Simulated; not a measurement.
**Gradients around a point defect in GaP with Se replacing P**

Defect: Se replacing P, cell charge +1, 54 atoms; a supercell of GaP (zinc blende type, F-43m) built from a structure deposited in the COD, with the ions relaxed around the defect (PBE).

Space group F-43m (No. 216); a = 16.3515 Å.

| site | Wyckoff | site symmetry | x | y | z |
| --- | --- | --- | --- | --- | --- |
| Ga1 | 16e | .3m | 0.4111 | 0.0889 | 0.4111 |
| Ga3 | 24g | 2.mm | 0.7500 | 0.0838 | 0.7500 |
| Ga5 | 48h | ..m | 0.7510 | 0.9169 | 0.5831 |
| Ga14 | 4d | -43m | 0.7500 | 0.7500 | 0.7500 |
| Ga18 | 16e | .3m | 0.0833 | 0.5833 | 0.9167 |
| Se | 4a | -43m | 0.5000 | 0.0000 | 0.5000 |
| P29 | 48h | ..m | 0.6674 | 0.9989 | 0.6674 |
| P32 | 16e | .3m | 0.8332 | 0.8332 | 0.6668 |
| P36 | 16e | .3m | 0.1666 | 0.6666 | 0.8334 |
| P42 | 24f | 2.mm | 0.0000 | 0.6663 | 0.0000 |

One atom of each set is listed; the run and its k-mesh use a cell of 54 atoms with edges of 11.56, 11.56, 11.56 Å.

All values are calculated (DFT, PBE, plane waves and PAW (field gradients read without the response of the frozen cores, which leaves them typically 4 to 6 % off), scalar-relativistic, 420 eV cutoff, Γ-centred 3×3×3 k-points, Fermi–Dirac smearing 0.01 eV, cell charge +1), not measured.

V_zz is the principal component of the electric field gradient with the largest magnitude, η = (V_xx − V_yy)/V_zz and C_Q = eQV_zz/h.

Moments used: Q(69Ga) = 171.0 mb. A dash for C_Q marks nuclei without such a moment.

Q: What gradients do the nuclei at and around the defect feel?

A: The run is not spin-polarised.

```tsv
site	atoms alike	distance (Å)	to the next image (Å)	V_zz (10²¹ V/m²)	η	C_Q (MHz)
Se	1	0.00	11.56	0.00	–	–
Ga1	4	2.52	9.62	9.50	0.00	39.3
P29	12	3.87	7.69	0.75	0.22	–
Ga5	12	4.53	8.06	-0.66	0.62	-2.75
P42	6	5.46	8.62	0.13	0.95	–
Ga3	6	5.94	5.94	0.51	0.55	2.11
P36	4	6.68	6.68	-0.12	0.00	–
Ga18	4	7.08	7.08	0.034	0.00	0.141
```

The nearest sites are listed, then the nearest (where missing) and the farthest of each element: 8 of 10 sites, with |V_zz| up to 0.11 on the others.

In the pure host every site is cubic and has no gradient, so all of these come from the defect and its images; values under about 0.05 can also be noise of the relaxation.

The impurity has 4 Ga at 2.52 Å.

The defect repeats with the cell of 54 atoms, so it feels its images. Ga3, P36 and Ga18 lie about as near to a second image as to the first, so V_zz and η there (zeros too) aren't those beside a lone defect. The relaxation keeps the site symmetry -43m of the start, so the impurity can't leave its site; a start off the site could end lower. A uniform background compensates the cell's charge. Where η is near 1 the sign of V_zz means little.

Cost: the run behind this (54 atoms in its input) took 1.8 min on 4 threads of Intel Xeon 6975P-C (Granite Rapids), with a peak memory of 6.5 GiB. Command: `dft run input.yaml --threads 4 --pin off --max-ram 8192MiB --backend cpu --events-out ev --progress --plain --runs-dir out`. The machine was shared, and the program was a development build.
